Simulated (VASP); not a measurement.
# CuCl (F-43m) in VASP: further runs, part 2 of 2

VASP 6.6.1. Earlier steps stand in the parts before.

## Step 3: Relaxation of cell and atoms, PBE

This run uses another cell than the first one, of 19.90 Å³/atom, 0.998 times its volume.

INCAR

```
SYSTEM = CuCl
PREC = Accurate
ENCUT = 600
EDIFF = 1E-7
ISMEAR = 0
SIGMA = 0.02
LREAL = .FALSE.
LASPH = .TRUE.
NELM = 100
ALGO = Normal
ISIF = 3
LWAVE = .FALSE.
LCHARG = .FALSE.
GGA = PE
IBRION = 2
NSW = 100
EDIFFG = -0.005
```

KPOINTS

```
regular mesh
0
G
  12 12 12
  0 0 0
```

POSCAR

```
CuCl
1.0
    0.0000000000     -2.7101000000     -2.7101000000
    2.7101000000      0.0000000000     -2.7101000000
    2.7101000000     -2.7101000000      0.0000000000
Cu Cl
1 1
Direct
    0.0000000000      0.0000000000      0.0000000000
    0.7500000000      0.7500000000      0.7500000000
```

Potentials or basis: VASP PAW PBE potentials, release 64 (Cu, Cl).

Run with:

```sh
$ cat potpaw_PBE.64/Cu/POTCAR potpaw_PBE.64/Cl/POTCAR > POTCAR
$ mpirun -np 1 vasp_std > vasp.out
```

OUTCAR:

```text
SYSTEM = CuCl
   PREC = Accurate
   ENCUT = 600
   EDIFF = 1E-7
   ISMEAR = 0
   LREAL = .FALSE.
   LASPH = .TRUE.
   NELM = 100
   ISIF = 3
   GGA = PE
   IBRION = 2
   NSW = 100
   EDIFFG = -0.005

 ion  position               nearest neighbor table
   1  0.000  0.000  0.000-   2 2.35   2 2.35   2 2.35   2 2.35
   2  0.750  0.750  0.750-   1 2.35   1 2.35   1 2.35   1 2.35

  LATTYP: Found a face centered cubic cell.
 ALAT       =     5.4202000000

  Lattice vectors:

 A1 = (   0.0000000000,  -2.7101000000,  -2.7101000000)
 A2 = (   2.7101000000,   0.0000000000,  -2.7101000000)
 A3 = (   2.7101000000,  -2.7101000000,   0.0000000000)

Analysis of symmetry for initial positions (statically):
=====================================================================
 Subroutine PRICEL returns:
 Original cell was already a primitive cell.

 Routine SETGRP: Setting up the symmetry group for a
 face centered cubic supercell.

 Subroutine GETGRP returns: Found 24 space group operations
 (whereof 24 operations were pure point group operations)
[... 226 lines left out ...]
      5       2.3506      2.00000
      6       2.3506      2.00000
      7       3.8011      2.00000
      8       3.8011      2.00000
      9       3.8011      2.00000
     10       4.3296      0.00000
     11      10.5524      0.00000
     12      10.5524      0.00000
     13      10.5524      0.00000
[... 354 lines left out ...]
  band No.  band energies     occupation
      1     -12.7101      2.00000
      2      -2.5926      2.00000
      3      -1.4276      2.00000
      4      -1.0967      2.00000
      5       2.3064      2.00000
      6       2.3833      2.00000
      7       2.5285      2.00000
      8       3.0078      2.00000
      9       3.2011      2.00000
     10       7.4993      0.00000
     11       9.7055      0.00000
     12      11.0155      0.00000
     13      11.5215      0.00000

 [... further k-points ...]

------------------------ aborting loop because EDIFF is reached ----------------------------------------

  FORCE on cell =-STRESS in cart. coord.  units (eV):
  Direction    XX          YY          ZZ          XY          YZ          ZX
  --------------------------------------------------------------------------------------
  -------------------------------------------------------------------------------------
  Total        0.0078582      0.0078582      0.0078582      0.0000000      0.0000000      0.0000000
  in kB        0.3148589      0.3148589      0.3148589      0.0000000      0.0000000      0.0000000
  external PRESSURE =       0.3148589 kB  Pullay stress =       0.0000000 kB

 VOLUME and BASIS-vectors are now :
 -----------------------------------------------------------------------------
  energy-cutoff  :      600.00
  volume of cell :       39.99
      direct lattice vectors                 reciprocal lattice vectors
     0.000000000 -2.714118366 -2.714118366    -0.184221884 -0.184221884 -0.184221884
     2.714118366  0.000000000 -2.714118366     0.184221884  0.184221884 -0.184221884
     2.714118366 -2.714118366 -0.000000000     0.184221884 -0.184221884  0.184221884

 POSITION                                       TOTAL-FORCE (eV/Angst)
 -----------------------------------------------------------------------------------
      5.42824     -2.71412     -2.71412        -0.000000      0.000000      0.000000
      4.07118     -4.07118     -4.07118         0.000000     -0.000000     -0.000000
 -----------------------------------------------------------------------------------
    total drift:                                0.000000     -0.000000     -0.000000

  FREE ENERGIE OF THE ION-ELECTRON SYSTEM (eV)
  ---------------------------------------------------
  free  energy   TOTEN  =        -6.3431802138 eV

  energy  without entropy=       -6.3431802138  energy(sigma->0) =       -6.34318021

 reached required accuracy - stopping structural energy minimisation
```

OSZICAR:

```text
N       E                     dE             d eps       ncg     rms          rms(c)
DAV:   1     0.129589375461E+03    0.12959E+03   -0.94472E+03  1872   0.187E+03
[... 18 lines left out ...]
DAV:   3    -0.634332978287E+01    0.12857E-02   -0.71557E-03  1877   0.269E+00    0.945E-02
DAV:   4    -0.634321087411E+01    0.11891E-03   -0.44860E-04  2695   0.248E-01    0.492E-02
DAV:   5    -0.634319370875E+01    0.17165E-04   -0.12343E-04  2985   0.303E-01    0.215E-02
DAV:   6    -0.634317965128E+01    0.14057E-04   -0.39555E-05  2828   0.143E-01    0.427E-03
DAV:   7    -0.634318002143E+01   -0.37014E-06   -0.24599E-06  1932   0.158E-02    0.190E-03
DAV:   8    -0.634318017386E+01   -0.15244E-06   -0.83417E-08  1641   0.868E-03    0.279E-04
DAV:   9    -0.634318021377E+01   -0.39908E-07   -0.64137E-08  1011   0.246E-03
   2 F= -.63431802E+01 E0= -.63431802E+01  d E =-.147825E-03
```

CONTCAR:

```text
CuCl
   1.00000000000000
     0.0000000000000000   -2.7141183656752506   -2.7141183656752506
     2.7141183656752506    0.0000000000000000   -2.7141183656752506
     2.7141183656752506   -2.7141183656752506   -0.0000000000000000
  Cu              Cl
     1     1
Direct
     0.0000000000000000    1.0000000000000000    1.0000000000000000
     0.7500000000000000    0.7500000000000000    0.7500000000000000

  0.00000000E+00  0.00000000E+00  0.00000000E+00
  0.00000000E+00  0.00000000E+00  0.00000000E+00
```

It took 26 s on 1 thread of Intel Xeon 6975P-C (Granite Rapids), shared host; peak memory 0.21 GiB.

What came out:

* Free energy: -6.3432 eV
* Relaxed volume: 19.99 Å³/atom
* Relaxed cell: a = 3.838 Å, b = 3.838 Å, c = 3.838 Å, α = 60.00°, β = 60.00°, γ = 60.00°
* Space group after relaxing (to 0.05 Å): F-43m (No. 216)
* Energy gained by relaxing: 0.1 meV/atom
* Ionic steps: 2
* Pressure after relaxing: 0.0 GPa
* Band gap on the k mesh: 0.53 eV, direct

Step by step:
```tsv
step	energy change (eV)	largest force (eV/Å)	pressure (GPa)	volume (Å³)
1	0.0000	0.0000	0.25	39.81
2	-0.0001	0.0000	0.03	39.99
```

Final structure:
```
CELL_PARAMETERS angstrom
0.00000 -2.71412 -2.71412
2.71412 0.00000 -2.71412
2.71412 -2.71412 0.00000
ATOMIC_POSITIONS crystal
Cu 0.00000 0.00000 0.00000
Cl 0.75000 0.75000 0.75000
```

Levels at points of the mesh, in eV from the valence-band top:
| k point | band 7 | band 8 | band 9 | band 10 | band 11 | band 12 |
| --- | --- | --- | --- | --- | --- | --- |
| (0.00, 0.00, 0.00) | 0.00 | 0.00 | 0.00 | 0.53 | 6.75 | 6.75 |
| (0.50, 0.00, 0.00) | -1.33 | -0.55 | -0.55 | 2.89 | 6.76 | 7.18 |
| (0.50, 0.50, 0.00) | -1.27 | -1.07 | -1.07 | 3.46 | 4.46 | 8.72 |

## Step 4: Single point, PBE, collinear spin, typed start

This run uses another cell than the first one, of 19.90 Å³/atom, 0.998 times its volume.

INCAR

```
ALGO = Normal
EDIFF = 1E-6
ENCUT = 520
GGA = PE
ISIF = 2
ISMEAR = 0
ISPIN = 2
LASPH = True
LCHARG = True
LELF = True
LMAXMIX = 4
LORBIT = 11
LREAL = False
LVHAR = True
LWAVE = False
MAGMOM = 1 0
NBANDS = 20
NELM = 150
PREC = Accurate
SIGMA = 0.1
```

KPOINTS

```
k-points
0
Gamma
  6 6 6
```

POSCAR is that of step 3.

Potentials or basis: VASP PAW PBE potentials, release 64 (Cu, Cl).

Run with:

```sh
$ cat potpaw_PBE.64/Cu/POTCAR potpaw_PBE.64/Cl/POTCAR > POTCAR
$ mpirun -np 1 vasp_std > vasp.out
```

OUTCAR:

```text
EDIFF = 1E-6
   ENCUT = 520
   GGA = PE
   ISIF = 2
   ISMEAR = 0
   ISPIN = 2
   LASPH = True
   LORBIT = 11
   LREAL = False
   NELM = 150
   PREC = Accurate

 ion  position               nearest neighbor table
   1  0.000  0.000  0.000-   2 2.35   2 2.35   2 2.35   2 2.35
   2  0.750  0.750  0.750-   1 2.35   1 2.35   1 2.35   1 2.35

  LATTYP: Found a face centered cubic cell.
 ALAT       =     5.4202000000

  Lattice vectors:

 A1 = (   0.0000000000,  -2.7101000000,  -2.7101000000)
 A2 = (   2.7101000000,   0.0000000000,  -2.7101000000)
[... 942 lines left out ...]

 VOLUME and BASIS-vectors are now :
 -----------------------------------------------------------------------------
  energy-cutoff  :      520.00
  volume of cell :       39.81
      direct lattice vectors                 reciprocal lattice vectors
     0.000000000 -2.710100000 -2.710100000    -0.184495037 -0.184495037 -0.184495037
     2.710100000  0.000000000 -2.710100000     0.184495037  0.184495037 -0.184495037
     2.710100000 -2.710100000  0.000000000     0.184495037 -0.184495037  0.184495037

 POSITION                                       TOTAL-FORCE (eV/Angst)
 -----------------------------------------------------------------------------------
      0.00000      0.00000      0.00000        -0.000000     -0.000000     -0.000000
      4.06515     -4.06515     -4.06515         0.000000      0.000000      0.000000
 -----------------------------------------------------------------------------------
    total drift:                                0.000001     -0.000001     -0.000002

  FREE ENERGIE OF THE ION-ELECTRON SYSTEM (eV)
  ---------------------------------------------------
  free  energy   TOTEN  =        -6.3417718722 eV

  energy  without entropy=       -6.3417711650  energy(sigma->0) =       -6.34177152

 total charge

# of ion       s       p       d       tot
------------------------------------------
    1        0.272   0.251   9.389   9.912
    2        1.586   3.503   0.000   5.089
--------------------------------------------------
tot          1.858   3.754   9.389  15.001

 magnetization (x)

# of ion       s       p       d       tot
------------------------------------------
    1        0.000  -0.000  -0.000  -0.000
    2       -0.000  -0.000   0.000  -0.000
--------------------------------------------------
tot          0.000  -0.000  -0.000  -0.000
```

OSZICAR:

```text
N       E                     dE             d eps       ncg     rms          rms(c)
DAV:   1     0.126161003385E+03    0.12616E+03   -0.77056E+03  1332   0.106E+03
DAV:   2     0.604087278139E+01   -0.12012E+03   -0.10578E+03  1336   0.245E+02
DAV:   3    -0.611524206607E+01   -0.12156E+02   -0.11764E+02  1592   0.772E+01
DAV:   4    -0.637414631191E+01   -0.25890E+00   -0.25819E+00  1552   0.107E+01
DAV:   5    -0.638039219254E+01   -0.62459E-02   -0.62450E-02  1652   0.186E+00    0.826E+00
DAV:   6    -0.641611248345E+01   -0.35720E-01   -0.11253E+00  1580   0.255E+01    0.365E+00
DAV:   7    -0.634400402008E+01    0.72108E-01   -0.39324E-01  1496   0.148E+01    0.183E+00
DAV:   8    -0.634085096500E+01    0.31531E-02   -0.13305E-02  2008   0.168E+00    0.808E-01
DAV:   9    -0.634156023939E+01   -0.70927E-03   -0.26282E-03  1648   0.501E-01    0.118E-01
DAV:  10    -0.634171895684E+01   -0.15872E-03   -0.41086E-04  1632   0.277E-01    0.523E-02
DAV:  11    -0.634174086946E+01   -0.21913E-04   -0.32910E-05  1776   0.838E-02    0.306E-02
DAV:  12    -0.634176503064E+01   -0.24161E-04   -0.18323E-05  1488   0.625E-02    0.126E-02
DAV:  13    -0.634177170130E+01   -0.66707E-05   -0.88539E-06  1460   0.271E-02    0.501E-03
DAV:  14    -0.634177187221E+01   -0.17092E-06   -0.26298E-07  1404   0.715E-03
   1 F= -.63417719E+01 E0= -.63417715E+01  d E =-.707218E-06  mag=    -0.0000
```

stdout:

```text
POSCAR found type information on POSCAR CuCl
 POSCAR found :  2 types and       2 ions
 scaLAPACK will be used
 LDA part: xc-table for (Slater+PW92), standard interpolation
 POSCAR, INCAR and KPOINTS ok, starting setup
 FFT: planning ... GRIDC
 FFT: planning ... GRID_SOFT
 FFT: planning ... GRID
 WAVECAR not read
 entering main loop
```

Run time: 16 s. Hardware: 1 thread of Intel Xeon 6975P-C (Granite Rapids), shared host; peak memory 0.18 GiB.

What came out:

- Free energy: -6.3418 eV
- Pressure: 0.2 GPa
- Band gap on the k mesh: 0.53 eV, direct
- Net moment: 0.00 μB per cell
- Valence electrons inside the program's atomic spheres: Cu 9.91; Cl 5.09

## Step 5: Overview

| task | spin | cell | k mesh | cutoff (eV) | smearing | gap on the mesh (eV) | pressure (GPa) |
| --- | --- | --- | --- | --- | --- | --- | --- |
| single point | off | F-43m, 19.95 Å³/atom | 12 × 12 × 12 | 520 | gaussian 0.02 eV | 0.53 | 0.1 |
| relaxation of cell and atoms | off | relaxed | 12 × 12 × 12 | 600 | gaussian 0.02 eV | 0.53 | 0.0 |
| single point | collinear, typed start | F-43m, 19.9 Å³/atom | 6 × 6 × 6 | 520 | gaussian 0.1 eV | 0.53 | 0.2 |

Alike in all rows: level PBE; potentials or basis VASP PAW PBE potentials, release 64 (Cu, Cl).

Absolute energies hang on the potentials; compare differences alone.

## Step 6: How close it comes

Step 2. Measured gap of CuCl: 3.399 eV (direct; 4.2 K; a printed reference work, data compilation). This calculation gives 0.53 eV (-2.87 eV). So large a miss can be the level of theory's own, or it may mean another phase, state or a wrong row. The value is that of PBE on a finite k mesh, which can miss the band edges, without temperature or zero-point motion. Semilocal functionals fall short of measured gaps as a rule.

Step 4. A measured gap of CuCl is 3.399 eV (direct; 4.2 K; a printed reference work, data compilation); the calculated 0.53 eV misses it by -2.86 eV. So large a miss can be the level of theory's own, or it may mean another phase, state or a wrong row. The value is that of PBE, without temperature or zero-point motion. Semilocal functionals fall short of measured gaps as a rule.
